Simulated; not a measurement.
**Screening insulators for a gate stack**

Plane-wave DFT, LDA, scalar-relativistic PAW potentials, cutoff 420 eV, no spin-orbit coupling; no spin polarisation. Relaxed crystals; ε∞, Born charges and zone-centre modes by linear response, the static permittivity ε0 as ε∞ plus the sum over polar modes (harmonic, 0 K, means of the diagonal; stability checked at Γ only), gaps on the k mesh. A strong mode gives over 5 % of ε0 − ε∞. A star marks a structure that wasn't matched here to a measured phase, so it may never have been made and needn't be stable; unstarred phases aren't always the most stable ones.

| crystal | k mesh | gap (eV) | ε∞ | largest Born charge (e) | lowest strong polar mode (cm⁻¹) |
| --- | --- | --- | --- | --- | --- |
| Al₂O₃ (R-3c) | 6×6×6 | 6.43 | 3.23 | 2.95 | 395 |
| CaF₂ (Fm-3m) | 8×8×8 | 7.38 | 2.37 | 2.38 | 278 |
| Al₃GaN₄ (P-43m)* | 6×6×6 | 3.38 | 4.80 | 2.57 | 528 |
| SiO₂ (P3_121) | 6×6×4 | 5.83 | 2.54 | 3.36 | 341 |
| YOF (R-3m) | 6×6×6 | 4.96 | 3.50 | 3.71 | 242 |

Order these by static permittivity, and say what decides it.

YOF (R-3m) 12.1, Al₂O₃ (R-3c) 10.0, Al₃GaN₄ (P-43m)* 8.7, CaF₂ (Fm-3m) 7.3, SiO₂ (P3_121) 4.7. The lattice part ε0 − ε∞ is a sum over polar modes of terms that go as (mode charge)²/(Mω² V), with M the moving mass and V the cell volume. Mω² is the mode's spring constant, so weak springs, large Born charges and dense packing raise it. It is largest in YOF (R-3m) (8.6), which also has the lowest strong polar mode.

How thick may each film be at an equivalent oxide thickness of 1 nm, and which holds back direct tunnelling best?

A film of permittivity κ = ε0 and thickness t has the capacitance of SiO₂ (κ = 3.9) of thickness t × 3.9/κ, so t = κ/3.9 nm: Al₂O₃ (R-3c) 2.6 nm, CaF₂ (Fm-3m) 1.9 nm, Al₃GaN₄ (P-43m)* 2.2 nm, SiO₂ (P3_121) 1.2 nm, YOF (R-3m) 3.1 nm. The tunnelling current falls as exp(−2t√(2m*Φ)/ħ), so at fixed capacitance the exponent goes as κ√(m*Φ). Band offsets and tunnelling masses weren't computed; with a barrier in proportion to the gap and equal masses the measure is κ√E_g: YOF (R-3m) 27, Al₂O₃ (R-3c) 25, CaF₂ (Fm-3m) 20, Al₃GaN₄ (P-43m)* 16, SiO₂ (P3_121) 11. By it YOF (R-3m) and Al₂O₃ (R-3c) lead, within 10 % of each other and too close to part. A real choice also needs offsets of over 1 eV to both bands of the channel, stability against it, and few traps; Kohn–Sham gaps are too small and ε∞ somewhat too large, and films are often amorphous or of another phase.

Cost: about 20 core-minutes for the runs cited, on Intel Xeon Platinum 8259CL (Skylake/Cascade Lake), Intel Xeon Platinum 8375C (Ice Lake), Intel Xeon Processor @ 2.70GHz and other processors (shared hosts).